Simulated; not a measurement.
Runs of the program on MnPt. It takes space group P4/mmm (No. 123, tetragonal). The conventional cell has a = 2.830 Å, b = 2.830 Å, c = 3.660 Å, α = 90.00°, β = 90.00°, γ = 90.00°. Pt (site symmetry 4/mmm) has 8 Mn at 2.71 Å and 4 Pt at 2.83 Å as nearest neighbours. Mn (site symmetry 4/mmm) has 8 Pt at 2.71 Å and 4 Mn at 2.83 Å as nearest neighbours.

```tsv
task	level	spin	U	cell	k mesh	cutoff (eV)	smearing	points for each segment of the path	hubbard projectors	double counting	mesh quality	gap on the mesh (eV)	pressure (GPa)	moment (μB)	relaxed volume (Å³/atom)
band structure	LDA	collinear, ferromagnetic start	-	as given	9 × 9 × 7	420	fermi-dirac 0.05 eV	14	-	-	not flagged	none	-11.4	4.01	-
single point	PBEsol	collinear, ferromagnetic start	-	as given	9 × 9 × 7	420	gaussian 0.05 eV	-	-	-	not flagged	none	-4.2	4.13	-
single point	r2SCANh	collinear, ferromagnetic start	-	as given	5 × 5 × 4	500	fermi-dirac 0.05 eV	-	-	-	coarse	none	5.5	4.50	-
density of states	PBEsol+U	collinear, ferromagnetic start	Mn d U = 6.2 eV, Pt d U = 4.5 eV	as given	9 × 9 × 7	420	tetrahedron	-	ortho-atomic (the default)	fll (the default)	not flagged	none	17.6	4.82	-
single point	PBEsol+U	collinear, random start	Mn d U = 4.5 eV, Pt d U = 3.5 eV	as given	9 × 9 × 7	420	tetrahedron	-	ortho-atomic (the default)	fll (the default)	not flagged	none	13.3	4.73	-
relaxation of cell and atoms	LDA	collinear, ferromagnetic start	-	relaxed	9 × 9 × 7	420	fermi-dirac 0.05 eV	-	-	-	not flagged	-	0.0	2.15	12.85
single point	r2SCAN0	collinear, ferromagnetic start	-	as given	5 × 5 × 4	500	fermi-dirac 0.05 eV	-	-	-	coarse	none	6.4	4.50	-
band structure	HSE06	collinear, ferromagnetic start	-	as given	5 × 5 × 4	420	fermi-dirac 0.05 eV	4	-	-	coarse	none	(b)	4.57	-
relaxation of cell and atoms	B3LYP	collinear, ferromagnetic start	-	relaxed	5 × 5 × 4	420	fermi-dirac 0.05 eV	-	-	-	coarse	none	0.0	4.50	15.81
density of states	LDA+U	collinear, random start	Mn d U = 2 eV, Pt d U = 4 eV	as given	9 × 9 × 7	420	methfessel-paxton 0.2 eV	-	ortho-atomic (the default)	fll (the default)	not flagged	none	(a)	4.50	-
```

Alike in all rows: potentials or basis built-in PAW.

Problem. Estimate the missing entries.

Solution. (a) 0.2; (b) 7.9.

Caveats: some runs use coarse meshes; the PAW data sets come from PBE, with cores solved anew for the run's functional, which leaves a small shift of forces and pressure; the magnetic or orbital state may not be the lowest (some runs); the thresholds are loose for stress (some runs); the U is typed as a test and isn't derived for this compound (some runs); spin-orbit coupling is left out, which moves the levels of the heavy elements (some runs); with tetrahedron occupations forces and stress needn't match the slope of the energy (some runs); the plane-wave basis is chosen anew once the cell has moved, so the energies of steps on either side of that aren't comparable (some runs).

A k mesh can miss the band edges, and the runs leave out spin-orbit coupling on Pt.

A gap of «none» marks a metal or a gap under the smearing width.

Runs at the PBE level aren't shown here.

Cost: 10 timed runs behind this (inputs of 2 atoms) took 1.4 s to 2.4 min of wall time each (median 13 s), on 1 to 2 threads of various AMD EPYC and Intel Xeon processors. For example: PBEsol single point, 1.4 s on 2 threads; PBEsol+U single point, 2 s on 2 threads; LDA cell relaxation, 16 s on 2 threads; r2SCAN0 single point, 29 s on 2 threads; HSE06 band structure, 2.1 min on 2 threads; B3LYP cell relaxation, 2.4 min on 2 threads. Launch command of the longest: `dft run input.yaml --threads 2 --pin off --max-ram 5632MiB --backend cpu --events-out ev --progress --plain --runs-dir out`. This isn't a like-for-like benchmark. The hosts were shared, and the program was a development build.
